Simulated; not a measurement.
# TiPd (Pm-3m): notebook

The runs below take TiPd through single point, with PBEsol.

Everything below comes from runs of the program. Logs are shortened: lines on timing, memory, paths and dates and some standing lists are left out, and cuts for length are marked.

**1. The crystal as given**

The structure is cubic, space group Pm-3m (No. 221). The conventional cell has a = 3.180 Å, b = 3.180 Å, c = 3.180 Å, α = 90.00°, β = 90.00°, γ = 90.00°. Around Pd (site symmetry m-3m) lie 8 Ti at 2.75 Å. Ti (site symmetry m-3m) is surrounded by 8 Pd at 2.75 Å.

**2. Single point, PBEsol, 15.11 Å³/atom (volume scaled by 0.94)**

The input, input.yaml:

```yaml
crystal:
  lattice:
    - [3.1150838257, 0.0, 0.0]
    - [0.0, 3.1150838257, 0.0]
    - [0.0, 0.0, 3.1150838257]
  atoms:
    - { symbol: Pd, position: [0.0, 0.0, 0.0] }
    - { symbol: Ti, position: [0.5, 0.5, 0.5] }
kpoints:
  mp_grid: { grid: [8, 8, 8] }
scf:
  occupations: { method: fermi_dirac, width: 0.05 }
hamiltonian:
  xc: pbesol
  pseudopotentials: { kind: all_electron, lapw: { basis_error: 0.0005 } }
output:
  forces: true
  stress: true
  eigenvalues: true
```

Potentials or basis: all-electron LAPW, scalar-relativistic.

The run is started by

```sh
$ dft run input.yaml --threads 1 --pin off --max-ram 3072MiB --backend cpu --events-out ev --progress --plain --runs-dir out
```

Log:

```text
Warning: RAYON_NUM_THREADS=1 ignored (pool sized by the plan → 1); use --threads N
LAPW: plane waves up to 8.641 Å⁻¹, error target 5.0e-4 eV per atom; small_component_spin mean_spin; Ti in spheres of 1.318 Å, 12 of its electrons in bands, Dirac shells []; Pd in spheres of 1.379 Å, 28 of its electrons in bands, Dirac shells [] (how accurate: hamiltonian.pseudopotentials.lapw.basis_error, Limitations)
Engine: dft, aarch64-unknown-linux-gnu
Pseudopotentials: kind: all_electron
Pseudopotential: Pd, LAPW, valence charge 28, lapw/all_electron/scalar/gaussian/Pd, Koelling and Harmon's equation, gaussian nucleus
Pseudopotential: Ti, LAPW, valence charge 12, lapw/all_electron/scalar/gaussian/Ti, Koelling and Harmon's equation, gaussian nucleus
Functional definition: PBEsol
  exchange = pbesol_x
  correlation = pbesol_c
Crystal: 2 atoms, lattice volume = 30.228 Å³
Basis set: ecut = 284.4732245056399 eV, 341 PW (Γ), exchange–correlation at level 2
Bands: 24, of which v1, the nominal top of the filled ones, is band 20 counted from 1 (19 counted from 0)
Symmetry: 48 space group operations
Space group: Pm-3m (ITA 221), of the structure as read, at distance tolerance 3.1e-5 Å
k-points: 35 of 512
Non-local potential: Pd, projectors of the file, none
Non-local potential: Ti, projectors of the file, none
Initial density: superposition of atomic densities (chi_scale 0.1, normalization cell, long waves kept (reshape's long-wave potential 0.00 eV rms))
Initial wavefunctions: plane waves of lowest kinetic energy (no species holds an atomic orbital)
Functional: x = pbesol(κ = 0.804, μ = 0.12345679012345678), c = pbesol(β = 0.046)
iter 1 solved again at ethr=4.85e-2 eV; its pass at ethr=1.00e-1 eV (dr2=1.94e1 eV) is discarded
SCF iter   1: F=—  HF=-160454.227318 eV  |F-HF|=—  |Δ(HF+E_count)|=         —  Δρ=1.92e-1  dr2=1.94e1  ethr=4.85e-2  ⟨swp⟩=2.0  Hψ=5475  notcnv=0
preconditioner: auto → Kerker (q_TF=auto, 2.859 Å⁻¹)  [metal: Δε(μ)=0.009 eV  Ē_g=4.093 eV  σ=0.050 eV  W_gap=0.05  n_scr=18 (ndim 8)  ℏωp=25.3 eV  f_vac=0.000  D(μ)=5.26/eV (n_scr^D=80)]
SCF iter   2: F=—  HF=-160470.196919 eV  |F-HF|=—  |Δ(HF+E_count)|=    1.60e1  Δρ=1.58e-1  dr2=1.30e1  ethr=4.85e-2  ⟨swp⟩=2.9  Hψ=2554  notcnv=0
preconditioner: auto → Resta (q_TF=auto, 2.859 Å⁻¹)  ε∞=3.8  [insulator: Δε(μ)=0.281 eV  Ē_g=17.921 eV  σ=0.050 eV  W_gap=0.88  n_scr=18 (ndim 8)  ℏωp=30.2 eV  f_vac=0.000  D(μ)=0.24/eV (n_scr^D=0)  ε∞_Penn≈3.8]
SCF iter   3: F=—  HF=-160453.110296 eV  |F-HF|=—  |Δ(HF+E_count)|=    1.71e1  Δρ=9.56e-2  dr2=4.86e0  ethr=3.24e-2  ⟨swp⟩=2.2  Hψ=2492  notcnv=0
iter 4 solved again at ethr=3.77e-4 eV; its pass at ethr=1.21e-2 eV (dr2=1.51e-1 eV) is discarded
SCF iter   4: F=—  HF=-160449.199265 eV  |F-HF|=—  |Δ(HF+E_count)|=    3.91e0  Δρ=1.67e-2  dr2=1.51e-1  ethr=3.77e-4  ⟨swp⟩=2.0  Hψ=4360  notcnv=0
SCF iter   5: F=—  HF=-160449.037247 eV  |F-HF|=—  |Δ(HF+E_count)|=         —  Δρ=7.63e-3  dr2=2.75e-2  ethr=3.77e-4  ⟨swp⟩=2.3  Hψ=2664  notcnv=0
the basis was enlarged: its passes take 181.4 KiB over the memory plan, 1 of 1 planned eigensolver slots
SCF iter   6: F=—  HF=-160449.029617 eV  |F-HF|=—  |Δ(HF+E_count)|=   7.63e-3  Δρ=3.10e-3  dr2=5.41e-3  ethr=6.86e-5  ⟨swp⟩=2.0  Hψ=2549  notcnv=0
SCF iter   7: F=—  HF=-160449.028457 eV  |F-HF|=—  |Δ(HF+E_count)|=   1.16e-3  Δρ=1.88e-3  dr2=2.00e-3  ethr=1.35e-5  ⟨swp⟩=2.0  Hψ=2547  notcnv=0
SCF iter   8: F=—  HF=-160449.027889 eV  |F-HF|=—  |Δ(HF+E_count)|=   5.68e-4  Δρ=3.28e-4  dr2=6.38e-5  ethr=5.01e-6  ⟨swp⟩=2.0  Hψ=2547  notcnv=0
SCF iter   9: F=—  HF=-160449.027887 eV  |F-HF|=—  |Δ(HF+E_count)|=   2.09e-6  Δρ=2.82e-4  dr2=4.58e-5  ethr=1.59e-7  ⟨swp⟩=2.0  Hψ=2547  notcnv=0
SCF iter  10: F=—  HF=-160449.027873 eV  |F-HF|=—  |Δ(HF+E_count)|=   1.43e-5  Δρ=4.67e-5  dr2=1.18e-6  ethr=1.15e-7  ⟨swp⟩=2.0  Hψ=2548  notcnv=0
SCF iter  11: F=-160449.027872 eV  HF=-160449.027872 eV  |F-HF|=1.54e-9  |Δ(HF+E_count)|=   4.33e-7  Δρ=3.37e-6  dr2=2.73e-9  ethr=2.94e-9  ⟨swp⟩=2.1  Hψ=2549  notcnv=0
SCF 1 converged in 11 iterations: F = -160449.027872 eV  dr2 = 2.73e-9
SCF converged after 11 iterations
Free energy (F): -160449.027872 eV
Harris-Foulkes:  -160449.027872 eV  (|F-HF|=1.54e-9)
Internal energy: -160448.999298 eV  (E = F + TS)
E sigma→0 (E₀):  -160449.013585 eV
Entropy (-TS):   -0.028575 eV (-14.287 meV/atom)
Fermi energy:    19.175221 eV
--- Per-component energies (eV) ---
  E_band       = -3328.814202
  E_kinetic    = 166647.664863
  E_xc         = -4977.620249
  E_electrostatic = -322119.043911  (all electrons and nuclei)
  E_smearing   = -0.028575  (= −TS)
  E_closure    = 0.000000  (closes the sum)
  E_atoms      = -160436.402818  (free atoms, spherical and without spin; not in F)
  Σ components = -160449.027872   (vs F -160449.027872, Δ=0.00e0)
  Basis errors (estimates in eV, not in F): energy 1.0e-4 per atom: plane waves 8.0e-5 (4.1e-5 summed), levels above the bands 4.5e-24, relativity 1.4e-8, radial functions 2.0e-5, core shells 3.8e-7; eigenvalues (radial functions only) 8.3e-7; not estimated: angular momenta, meshes, grids; target (lapw.basis_error) 5.0e-4; muffin-tin radii Ti 1.318 Å, Pd 1.379 Å
--- Forces (eV/Å), atoms counted from 1 ---
  atom   1  Pd    -0.00000000     0.00000000     0.00000000
  atom   2  Ti    -0.00000000     0.00000000    -0.00000000
  max |Σ_I F_I| component: 1.12e-29 eV/Å
--- Stress (GPa, compression-positive) ---
        3.057179       0.000000       0.000000
        0.000000       3.057179       0.000000
        0.000000       0.000000       3.057179
  P = ⅓ Tr σ = 3.0572 GPa (30.572 kbar)
--- Band table (eV; the first three rows and the last of 35) ---
  k-point 0: bands = ["-306.4208", "-306.4208", "-306.4208", "-306.4092", "-306.4092", "-66.0220", "-37.9853", "-31.7431", "-31.7431", "-31.7431", "-14.2430", "-14.2430", "-14.2430", "11.5447", "13.6643", "13.6643", "15.9871", "15.9871", "15.9871", "19.6853", "19.6853", "21.5162", "21.5162", "21.5162"]
  k-point 1: bands = ["-306.4208", "-306.4208", "-306.4208", "-306.4092", "-306.4092", "-66.0216", "-37.9833", "-31.7503", "-31.7423", "-31.7423", "-14.2737", "-14.2417", "-14.2417", "11.8406", "13.7762", "13.8437", "15.9364", "15.9364", "16.0437", "19.4979", "19.7484", "21.1211", "21.1211", "21.4219"]
  k-point 2: bands = ["-306.4208", "-306.4208", "-306.4208", "-306.4092", "-306.4092", "-66.0204", "-37.9783", "-31.7675", "-31.7403", "-31.7403", "-14.3472", "-14.2386", "-14.2386", "12.6499", "14.0781", "14.3226", "15.8190", "15.8190", "16.1882", "19.0146", "19.7967", "20.3722", "20.3722", "21.1870"]
  k-point 34: bands = ["-306.4208", "-306.4208", "-306.4208", "-306.4092", "-306.4092", "-66.0124", "-37.9308", "-31.7883", "-31.7883", "-31.7883", "-14.4057", "-14.4057", "-14.4057", "14.5528", "14.5528", "14.5528", "17.2282", "17.2282", "17.3468", "17.3468", "17.3468", "21.7198", "21.7198", "26.3623"]
```

It took 20 s on 1 thread of Arm Neoverse N1, shared host; peak memory 0.33 GiB.

What came out:

- Free energy: -160449.0279 eV
- Pressure: 3.1 GPa
- Band gap on the k mesh: none (metal or under the smearing width)

**3. Single point, PBEsol, 15.44 Å³/atom (volume scaled by 0.96)**

input.yaml, as its differences from that of step 2:

```diff
@@ -2,5 +2,5 @@
   lattice:
-    - [3.1150838257, 0.0, 0.0]
-    - [0.0, 3.1150838257, 0.0]
-    - [0.0, 0.0, 3.1150838257]
+    - [3.1370217585, 0.0, 0.0]
+    - [0.0, 3.1370217585, 0.0]
+    - [0.0, 0.0, 3.1370217585]
   atoms:
```

Potentials or basis: all-electron LAPW, scalar-relativistic.

The run is started by

```sh
$ dft run input.yaml --threads 1 --pin off --max-ram 3072MiB --backend cpu --events-out ev --progress --plain --runs-dir out
```

Wall time 19 s (1 thread of Arm Neoverse N1, shared host); peak memory 0.32 GiB.

It converged, with:

| Property | Result |
| --- | --- |
| Free energy | -160449.0326 eV |
| Pressure | -0.6 GPa |
| Band gap on the k mesh | none (metal or under the smearing width) |

**4. Single point, PBEsol, 15.76 Å³/atom (volume scaled by 0.98)**

input.yaml, as its differences from that of step 3:

```diff
@@ -2,5 +2,5 @@
   lattice:
-    - [3.1370217585, 0.0, 0.0]
-    - [0.0, 3.1370217585, 0.0]
-    - [0.0, 0.0, 3.1370217585]
+    - [3.158657075, 0.0, 0.0]
+    - [0.0, 3.158657075, 0.0]
+    - [0.0, 0.0, 3.158657075]
   atoms:
```

The run is started by

```sh
$ dft run input.yaml --threads 1 --pin off --max-ram 3072MiB --backend cpu --events-out ev --progress --plain --runs-dir out
```

Wall time 22 s (1 thread of Arm Neoverse N1, shared host); peak memory 0.33 GiB.

Results (log left out):

* Free energy: -160449.0233 eV
* Pressure: -3.9 GPa
* Band gap on the k mesh: none (metal or under the smearing width)

**5. Single point, PBEsol, 16.08 Å³/atom**

input.yaml, as its differences from that of step 4:

```diff
@@ -2,5 +2,5 @@
   lattice:
-    - [3.158657075, 0.0, 0.0]
-    - [0.0, 3.158657075, 0.0]
-    - [0.0, 0.0, 3.158657075]
+    - [3.18, 0.0, 0.0]
+    - [0.0, 3.18, 0.0]
+    - [0.0, 0.0, 3.18]
   atoms:
```

The run is started by

```sh
$ dft run input.yaml --threads 1 --pin off --max-ram 3072MiB --backend cpu --events-out ev --progress --plain --runs-dir out
```

Run time: 20 s. Hardware: 1 thread of Arm Neoverse N1, shared host; peak memory 0.32 GiB.

It converged, with:

* Free energy: -160449.0015 eV
* Pressure: -6.9 GPa
* Band gap on the k mesh: none (metal or under the smearing width)

**6. Single point, PBEsol, 16.40 Å³/atom (volume scaled by 1.02)**

input.yaml, as its differences from that of step 5:

```diff
@@ -2,5 +2,5 @@
   lattice:
-    - [3.18, 0.0, 0.0]
-    - [0.0, 3.18, 0.0]
-    - [0.0, 0.0, 3.18]
+    - [3.2010602164, 0.0, 0.0]
+    - [0.0, 3.2010602164, 0.0]
+    - [0.0, 0.0, 3.2010602164]
   atoms:
```

Potentials or basis: all-electron LAPW, scalar-relativistic.

The run is started by

```sh
$ dft run input.yaml --threads 1 --pin off --max-ram 3072MiB --backend cpu --events-out ev --progress --plain --runs-dir out
```

Wall time 20 s (1 thread of Arm Neoverse N1, shared host); peak memory 0.33 GiB.

It converged, with:

| Item | Value |
| --- | --- |
| Free energy | -160448.9685 eV |
| Pressure | -9.5 GPa |
| Band gap on the k mesh | none (metal or under the smearing width) |

**7. Single point, PBEsol, 16.72 Å³/atom (volume scaled by 1.04)**

input.yaml, as its differences from that of step 6:

```diff
@@ -2,5 +2,5 @@
   lattice:
-    - [3.2010602164, 0.0, 0.0]
-    - [0.0, 3.2010602164, 0.0]
-    - [0.0, 0.0, 3.2010602164]
+    - [3.2218469041, 0.0, 0.0]
+    - [0.0, 3.2218469041, 0.0]
+    - [0.0, 0.0, 3.2218469041]
   atoms:
```

The run is started by

```sh
$ dft run input.yaml --threads 1 --pin off --max-ram 3072MiB --backend cpu --events-out ev --progress --plain --runs-dir out
```

Wall time 20 s (1 thread of Arm Neoverse N1, shared host); peak memory 0.33 GiB.

The run converged. Its results:

```yaml
Free_energy: -160448.9257 eV
Pressure: -11.8 GPa
Band_gap_on_the_k_mesh: none (metal or under the smearing width)
```

**8. Single point, PBEsol, 17.04 Å³/atom (volume scaled by 1.06)**

input.yaml, as its differences from that of step 7:

```diff
@@ -2,5 +2,5 @@
   lattice:
-    - [3.2218469041, 0.0, 0.0]
-    - [0.0, 3.2218469041, 0.0]
-    - [0.0, 0.0, 3.2218469041]
+    - [3.2423687753, 0.0, 0.0]
+    - [0.0, 3.2423687753, 0.0]
+    - [0.0, 0.0, 3.2423687753]
   atoms:
```

The run is started by

```sh
$ dft run input.yaml --threads 1 --pin off --max-ram 3072MiB --backend cpu --events-out ev --progress --plain --runs-dir out
```

It took 21 s on 1 thread of Arm Neoverse N1, shared host; peak memory 0.33 GiB.

It converged, with:

```
Free energy            : -160448.8741 eV
Pressure               : -13.9 GPa
Band gap on the k mesh : none (metal or under the smearing width)
```

**9. For comparison**

An earlier run on the cell as given: functional PBEsol; potentials or basis all-electron LAPW, scalar-relativistic; cutoff 253 eV (chosen from the basis error); basis error allowed 0.001 eV/atom; k mesh 8 × 8 × 8; occupations fermi-dirac, width 0.05 eV; no spin polarisation.

- Pressure: -6.9 GPa
- Band gap on the k mesh: none (metal or under the smearing width)
